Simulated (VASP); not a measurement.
## Ni3Sb: electric field gradients with PBE

The system is Ni3Sb.

```
Ni Sb
1.0
     0.00000    2.93205    2.93205
     2.93205    0.00000    2.93205
     2.93205    2.93205    0.00000
Ni Sb
3 1
Direct
  0.50000 0.50000 0.50000
  0.25000 0.25000 0.25000
  0.75000 0.75000 0.75000
  0.00000 0.00000 0.00000
```

The cell comes from a database or a generator and needn't be the stable form of this composition.

```
Program                : VASP 6.6.1
Task                   : electric field gradients
Functional             : PBE
Potentials or basis    : VASP PAW PBE potentials, release 64 (Ni, Sb)
Cutoff                 : 520 eV
k mesh                 : 11 × 11 × 11
Occupations            : fermi-dirac, width 0.05 eV
Spin                   : no spin polarisation
Dipole correction      : no
Further INCAR settings : ALGO = Normal; EDIFF = 1e-08; NBANDS = 26
```

```
Pressure               : 6.5 GPa
Band gap on the k mesh : none (metal or under the smearing width)
```

Levels at points of the mesh, in eV from the Fermi level:
```tsv
k point	band 15	band 16	band 17	band 18	band 19	band 20
(0.00, 0.00, 0.00)	-0.74	-0.74	1.48	2.61	2.61	2.61
```

Electric field gradients, principal values (V/Å²):
```csv
atom,Vxx,Vyy,Vzz
1 Ni,-0.001,-0.001,0.001
2 Ni,-0.001,-0.001,0.001
3 Ni,-0.001,-0.001,0.001
4 Sb,0.000,0.000,0.000
```

Run time: 36 s on 1 thread of Intel(R) Xeon(R) Platinum 8559C (Emerald Rapids), with other jobs on the host, peak memory 0.21 GiB.

The run has no spin-orbit coupling, so splittings on Sb are missing. Spin polarisation is off, so any magnetic state and its effect on volume and gap are missing.
